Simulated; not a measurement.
A 4-atom cell of AlGaN2 (P-4m2) from a materials database, relaxed with r2SCAN. Space group P-4m2 (No. 115), tetragonal; a = 3.138 Å, c = 4.423 Å in the conventional setting, 10.89 Å³ an atom. Around Al lie 4 N at 1.89 Å; around Ga lie 4 N at 1.95 Å; around N lie 2 Al at 1.89 Å and 2 Ga at 1.95 Å.

4 runs of the program on this cell differ in the functional (and in the settings that go with it). Levels are in eV from each run's valence top; v1 is the last filled band, c1 the first empty one.

Run A, mean stress 0.0 GPa (compression positive):
```tsv
point	v5	v3	v1	c1	c2	c3
Γ	-2.39	-0.21	0.00	3.37	4.09	8.39
X	-4.54	-2.90	-0.67	7.80	7.84	8.74
M	-5.03	-2.32	-2.32	3.85	3.85	7.04
Z	-2.58	-1.62	-0.99	5.83	5.99	8.73
R	-6.27	-0.91	-0.55	5.84	7.31	10.02
A	-4.41	-3.35	-3.24	6.79	6.79	9.66
```

Run B, mean stress -0.4 GPa (compression positive):
```tsv
point	v5	v3	v1	c1	c2	c3
Γ	-2.54	-0.21	0.00	4.87	5.46	9.85
X	-4.90	-3.11	-0.69	9.39	9.61	10.29
M	-5.47	-2.45	-2.41	5.22	5.22	8.66
Z	-2.77	-1.74	-1.06	7.32	7.56	10.43
R	-6.74	-0.97	-0.57	7.48	8.78	11.68
A	-4.78	-3.64	-3.44	8.29	8.29	11.61
```

Run C, mean stress -1.4 GPa (compression positive):
```tsv
point	v5	v3	v1	c1	c2	c3
Γ	-2.47	-0.21	0.00	4.10	4.77	9.16
X	-4.70	-3.00	-0.68	8.63	8.70	9.53
M	-5.22	-2.39	-2.36	4.53	4.53	7.86
Z	-2.66	-1.68	-1.02	6.57	6.78	9.59
R	-6.48	-0.94	-0.56	6.65	8.07	10.90
A	-4.57	-3.49	-3.33	7.54	7.54	10.64
```

Run D, mean stress -0.3 GPa (compression positive):
```tsv
point	v5	v3	v1	c1	c2	c3
Γ	-3.06	-0.18	0.00	11.89	11.96	17.02
X	-5.87	-3.62	-0.69	16.59	17.40	17.59
M	-6.66	-2.90	-2.71	11.74	11.74	16.01
Z	-3.21	-2.16	-1.19	14.28	14.68	18.18
R	-7.96	-1.21	-0.57	14.87	16.00	19.58
A	-5.76	-4.52	-3.84	15.17	15.17	20.06
```

Q: Match the runs to r2SCAN, r2SCANh, PBE0, Hartree-Fock.

A: A is r2SCAN, B is PBE0, C is r2SCANh, D is Hartree-Fock. In order of the gap: r2SCAN 3.37, r2SCANh 4.10, PBE0 4.87, Hartree-Fock 11.74 eV. The stress vanishes for r2SCAN, which relaxed the cell.

(Simulation; spin polarisation is off.)

The stress of a hybrid is loosely converged in these runs.

The meshes of the hybrids are coarse, so their gaps aren't converged to the digits shown.

Run times: 7 timed runs behind this (inputs of 4 atoms) took 3.8 to 65 s of wall time each (median 19 s), on 2 threads of Arm Neoverse V2. Of these: PBE band structure, 3.8 s; r2SCAN single point, 6.4 s; PBE relaxation, 14 s; r2SCAN relaxation, 19 s; PBE0 single point, 42 s; r2SCANh single point, 65 s. Launch command: `dft run input.yaml --threads 2 --pin off --max-ram 2211MiB --backend cpu --events-out ev --progress --plain --runs-dir out`. The times give a sense of scale, and aren't a controlled comparison. The hosts were shared, and the program was a development build.
